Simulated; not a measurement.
# MgSe: convergence with xc grid

Crystal: MgSe.

```
CELL_PARAMETERS angstrom
0.00000 2.96893 2.96893
2.96893 0.00000 2.96893
2.96893 2.96893 0.00000
ATOMIC_POSITIONS crystal
Se 0.75322 0.75137 0.74515
Mg 0.00129 0.99899 0.00036
```

The cell comes from a database or a generator and needn't be the stable form of this composition.

The cell isn't the ideal one: atoms moved at random, drawn with an rms of 0.02 Å.

```yaml
Program: an electronic-structure code
Task: convergence study
Functional: LDA
Potentials_or_basis: all-electron LAPW, scalar-relativistic
Cutoff: 230 eV (chosen from the basis error)
Basis_error_allowed: 0.001 eV/atom
k_mesh: 5 × 5 × 5
Occupations: fermi-dirac, width 0.05 eV
Spin: no spin polarisation
```

These are the settings of the first run; the series varies xc grid, with any setting tied to it.

Hardware: 1 thread of Arm Neoverse V1, on a shared host.

```tsv
xc grid	energy less the tightest run, at zero smearing (meV/atom)	SCF cycles	CPU time (s)	peak memory (GiB)
1	0.00	7	19	0.3
2	0.00	7	19	0.3
3	0.00	7	20	0.3
4	0.00	7	20	0.3
```

Against the tightest run, the energy stays within 1 meV/atom from 1 on. The tightest run that finished is the yardstick and may itself not be fully converged.
